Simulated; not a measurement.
**CaZn2P2: further runs on the relaxed cell**

The task here is to estimate one member of a computed series from the others.

Computed with an electronic-structure code (DFT r2SCAN, scalar-relativistic, plane waves, PAW, unless a step's input says otherwise).

## The system as given

Symmetry: P-3m1, No. 164, trigonal system. The conventional cell has a = 4.013 Å, b = 4.013 Å, c = 6.813 Å, α = 90.00°, β = 90.00°, γ = 120.00°. Ca (site symmetry -3m) has 6 P at 2.93 Å in its first shell of neighbours. Around Zn (site symmetry 3m) lie 4 P at 2.42 to 2.52 Å. P (site symmetry 3m) is surrounded by 4 Zn at 2.42 to 2.52 Å and 3 Ca at 2.93 Å.

Structure file:

```xyz
5
Lattice="4.0130 0.0000 0.0000 -2.0065 3.4754 0.0000 0.0000 0.0000 6.8134" Properties=species:S:1:pos:R:3 pbc="T T T"
Ca    0.0000    0.0000    0.0000
Zn    0.0000    2.3169    4.3145
Zn    2.0065    1.1585    2.4990
P     0.0000    2.3169    1.7955
P     2.0065    1.1585    5.0179
```

It is the result of an earlier relaxation at this level (volume 19.00 Å³/atom; gap on the mesh: 1.12 eV).

The first run:

input.yaml

```yaml
crystal:
  lattice:
    - [3.9724676966, 0.0, 0.0]
    - [-1.9862338483, 3.440257941, 0.0]
    - [0.0, 0.0, 6.7445913325]
  atoms:
    - { symbol: Ca, position: [0.0, 0.0, 0.0] }
    - { symbol: Zn, position: [0.3333333333, 0.6666666667, 0.6332289873] }
    - { symbol: Zn, position: [0.6666666667, 0.3333333333, 0.3667710127] }
    - { symbol: P, position: [0.3333333333, 0.6666666667, 0.263523376] }
    - { symbol: P, position: [0.6666666667, 0.3333333333, 0.736476624] }
basis:
  ecutwfc: 500
kpoints:
  mp_grid: { grid: [12, 12, 4] }
hamiltonian:
  xc: r2scan
scf:
  occupations: { method: gaussian, width: 0.02 }
output:
  forces: true
  stress: true
  eigenvalues: true
relax:
  adjacent_minimum: "off"
  f_tol: 0.01
  max_steps: 30
  cell: { stress_tol: 0.1, fix: [volume] }
```

On the command line:

```bash
dft run input.yaml --threads 1 --pin off --max-ram 2560MiB --backend cpu --events-out ev --progress --plain --runs-dir out
```

Among the steps run: Point at V/V0 = 0.97; Point at V/V0 = 1.03; The cell scaled to 0.94 of its volume; Point at V/V0 = 1.06; Volume × 0.91; The cell scaled to 1.10 of its volume; Point at V/V0 = 0.88.

One of the session's tables, all rows but one given; the rest of the session is left out.

It belongs to the step «Energy against volume». 

| volume (Å³/atom) | energy above the lowest point (meV/atom) | pressure (GPa) | gap on the mesh (eV) |
| --- | --- | --- | --- |
| 16.724 | 78.5 | 12.31 | 0.96 |
| 17.294 | 41.7 | 8.48 | 1.01 |
| 17.865 | 17.5 | 5.20 | 1.05 |
| 18.435 | 4.1 | 2.40 | 1.08 |
| 19.005 | 0.0 | 0.00 | 1.12 |
| 19.575 | ? | ? | ? |
| 20.145 | 14.3 | -3.83 | 1.17 |
| 20.905 | 37.3 | -5.79 | 1.20 |

Estimate the missing values for volume (Å³/atom) = 19.575.

Worked estimate for «energy above the lowest point (meV/atom)». A straight line through the neighbours (19.005, 0.0) and (20.145, 14.3) gives 0.0 + (14.3 − 0.0) × (19.575 − 19.005) / (20.145 − 19.005) = 7.2; a parabola fitted to 4 rows on both sides gives 3.9.

As computed: energy above the lowest point (meV/atom): 3.8; pressure (GPa): -2.06; gap on the mesh (eV): 1.14. In «energy above the lowest point (meV/atom)» the line misses by +3.4 and the parabola by +0.1.

Wall-clock times with 5 atoms in the input, where recorded: r2SCAN fixed-volume relaxation (7 runs), 89 s to 2.1 min each; r2SCAN cell relaxation, 2.9 min. They ran on one thread of Arm Neoverse V1. The times give a sense of scale, and aren't a controlled comparison. The hosts were shared with other jobs. The program was a development build.
